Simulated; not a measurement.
## Generalised stacking fault in TlBr

The calculation used DFT PBE+D3(BJ), scalar-relativistic, plane waves, PAW. Cutoff 420 eV, Γ-centred 6×6×3 k-points, Gaussian smearing of 0.05 eV. Spin–orbit coupling is left out, which matters for the heavy elements here. No spin polarisation. Energies are free energies at this smearing, counted from the undisturbed cell; pressure is positive in compression.

Zero of the scan (as given, not relaxed at this level; it stands at -0.3 GPa; this form isn't the usual structure):

```xyz
8
Lattice="-4.4195 0.0000 0.0000 0.0000 0.0000 -4.9718 0.0000 -12.4445 0.0000" Properties=species:S:1:pos:R:3 pbc="T T T"
Tl    0.0000   -1.7290   -1.2429
Tl   -2.2098   -7.9512   -1.2429
Tl    0.0000   -4.4933   -3.7288
Tl   -2.2098  -10.7156   -3.7288
Br    0.0000   -7.6317   -3.7288
Br   -2.2098   -1.4094   -3.7288
Br    0.0000  -11.0351   -1.2429
Br   -2.2098   -4.8128   -1.2429
```

The cut lies on the cell's a–b face, a (0 -1 0) plane (indices in the standard cell, whose axes needn't be the Cartesian ones shown) of area 21.97 Å², between layers 2.82 Å apart. Vector c is tilted by f times 1·a + 0·b (length 4.420 Å) with the atoms' Cartesian places fixed: one unrelaxed fault a cell.

```tsv
f	γ (mJ/m²)	shear traction, the slope of γ along the slip (GPa)	gap on the mesh (eV)
0.0000	0	0.0	2.37
0.1000	?	0.6	?
0.2000	53	1.1	2.28
0.3000	109	1.3	2.11
0.4000	157	0.8	1.97
0.5000	175	0.0	1.92
```

By symmetry 0.6000 repeats 0.4000, 0.8000 repeats 0.2000, 0.7000 repeats 0.3000, 0.9000 repeats 0.1000 in energy; the slope of the energy along the path changes sign there.

**Question.** Give the withheld values.

**Answer.** γ (mJ/m²) at f = 0.1000: 13; gap on the mesh (eV) at f = 0.1000: 2.35.

Cost: 6 of the runs behind this (PBE+D3(BJ) single point; inputs of 8 atoms) took 22 to 39 s of wall time each (median 29 s), on 2 threads (processor not recorded). Launch command: `dft run input.yaml --threads 2 --pin off --max-ram 2560MiB --backend cpu --events-out ev --progress --plain --runs-dir out`. The program was a development build.
